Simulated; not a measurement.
## Two inputs for AsH₃OF₆

Cell: a Materials Project structure (computed, not necessarily an observed phase), taken as it stands.

Space group P-1 (No. 2); a = 4.8202, b = 6.3476, c = 7.5289 Å, α = 86.03°, β = 84.83°, γ = 80.07°.

| site | Wyckoff | site symmetry | x | y | z |
| --- | --- | --- | --- | --- | --- |
| H1 | 2i | 1 | 0.0961 | 0.3719 | 0.7256 |
| H3 | 2i | 1 | 0.0395 | 0.1362 | 0.6742 |
| H5 | 2i | 1 | 0.8728 | 0.2489 | 0.8517 |
| As | 2i | 1 | 0.4505 | 0.7656 | 0.7561 |
| O | 2i | 1 | 0.9562 | 0.2740 | 0.7281 |
| F11 | 2i | 1 | 0.3318 | 0.5222 | 0.7376 |
| F13 | 2i | 1 | 0.1807 | 0.8939 | 0.6225 |
| F15 | 2i | 1 | 0.2043 | 0.8172 | 0.9424 |
| F17 | 2i | 1 | 0.5509 | 0.0118 | 0.7744 |
| F19 | 2i | 1 | 0.7024 | 0.6387 | 0.8943 |
| F21 | 2i | 1 | 0.6780 | 0.7152 | 0.5680 |

One atom of each set is listed.

Reference run. Method: Kohn–Sham DFT, PBE, plane waves and PAW, scalar-relativistic, 420 eV cutoff, Γ-centred 5×4×3 k-points, Fermi–Dirac smearing 0.02 eV.

Question: The input is changed as follows: `hamiltonian.xc`: pbe → lda; `kpoints.mp_grid.grid`: [5, 4, 3] → [4, 3, 2]. What happens to V_zz (10²¹ V/m²) and η?

Answer: 

```csv
site,V_zz reference,η reference,V_zz changed,η changed
H1,3.14,0.14,3.23,0.13
H3,2.99,0.13,3.08,0.12
H5,3.04,0.14,3.13,0.13
As,-0.42,0.94,-0.42,0.93
O,-15.47,0.02,-14.71,0.02
F11,20.5,0.07,20.3,0.07
F13,18.30,0.25,18.12,0.24
F15,19.66,0.13,19.41,0.13
F17,20.1,0.05,19.89,0.06
F19,20.4,0.03,20.1,0.03
F21,20.6,0.02,20.4,0.02
```

The largest change of V_zz is on O, from -15.47 to -14.71. In per cent, |V_zz| changes by +3 on H, -5 on O, -1 on F (all sites that start above 0.5). SCF iterations: 8 and 8. In the changed run the k-mesh is coarser than the standard one, so its values aren't converged ones.

On the reference run: At this cell the PBE pressure is 6 GPa, so with PBE the cell would grow if it were relaxed. The entry's cell may itself be off. The largest force is 0.5 eV/Å, so the atoms aren't at the calculated equilibrium and relaxing them would move these values.

Of two timed runs behind this (inputs of 22 atoms), the shorter needed 22 s of wall time and the longer 45 s, on one thread of AMD EPYC 7R43 (Zen 3). Launch command: `dft run input.yaml --threads 1 --pin off --max-ram 2560MiB --backend cpu --events-out ev --progress --plain --runs-dir out`. The hosts were shared, so the times are rough. The program was a development build.
